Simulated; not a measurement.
# RuTe2: the cost of one run

Computed with an electronic-structure code (DFT PBE+U (U_eff = 4 eV on Ru d), plane waves, PAW, unless a step's input says otherwise).

## Step 1: The starting structure

It takes space group Pnnm (No. 58, orthorhombic). The conventional cell has a = 5.292 Å, b = 6.404 Å, c = 4.012 Å, α = 90.00°, β = 90.00°, γ = 90.00°. Around Te (site symmetry m) lie 3 Ru at 2.62 to 2.64 Å and 1 Te at 2.86 Å. Around Ru (site symmetry 2/m) lie 6 Te at 2.62 to 2.64 Å.

As a file:

```cif
data_structure
_symmetry_space_group_name_H-M 'Pnnm'
_symmetry_Int_Tables_number 58
_cell_length_a 5.2915
_cell_length_b 6.4043
_cell_length_c 4.0118
_cell_angle_alpha 90.000
_cell_angle_beta 90.000
_cell_angle_gamma 90.000
_cell_volume 135.95
loop_
_atom_site_label
_atom_site_type_symbol
_atom_site_symmetry_multiplicity
_atom_site_Wyckoff_symbol
_atom_site_fract_x
_atom_site_fract_y
_atom_site_fract_z
_atom_site_occupancy
Te1 Te 4 g 0.21810 0.36760 0.00000 1
Ru1 Ru 2 a 0.00000 0.00000 0.00000 1
```

Magnetic order typed: opposed in the cell.

## Step 2: From atoms, symmetry kept, no search

Contents of input.yaml:

```yaml
crystal:
  lattice:
    - [5.29150005, 0.0, 0.0]
    - [0.0, 6.40430006, 0.0]
    - [0.0, 0.0, 4.01180004]
  atoms:
    - { symbol: Te, position: [0.2181, 0.3676, 0.0] }
    - { symbol: Te, position: [0.7819, 0.6324, 0.0] }
    - { symbol: Te, position: [0.7181, 0.1324, 0.5] }
    - { symbol: Te, position: [0.2819, 0.8676, 0.5] }
    - { symbol: Ru, position: [0.0, 0.0, 0.0], spin: 4.0 }
    - { symbol: Ru, position: [0.5, 0.5, 0.5], spin: -4.0 }
basis:
  ecutwfc: 420
  ecutrho_ratio: 4
kpoints:
  mp_grid: { grid: [4, 3, 5] }
hamiltonian:
  xc: pbe
  hubbard:
    sites: [{ site: 4, l: d, u_eff: 4.0 }, { site: 5, l: d, u_eff: 4.0 }]
scf:
  occupations: { method: gaussian, width: 0.05 }
  lower_state_search: "off"
  max_iter: 150
output:
  forces: true
  stress: true
  eigenvalues: true
  populations: true
  hubbard: { sites: [{ site: 4, l: d }, { site: 5, l: d }] }
magnetization:
  spin_polarized: true
```

Started as:

```bash
dft run input.yaml --threads 4 --pin off --max-ram 6144MiB --backend cpu --events-out ev --progress --plain --runs-dir out
```

**Question.** How long does this run take on 4 threads of Arm Neoverse V2, shared host, and how much memory does it need?

About 14 s, with a peak of 0.73 GiB.
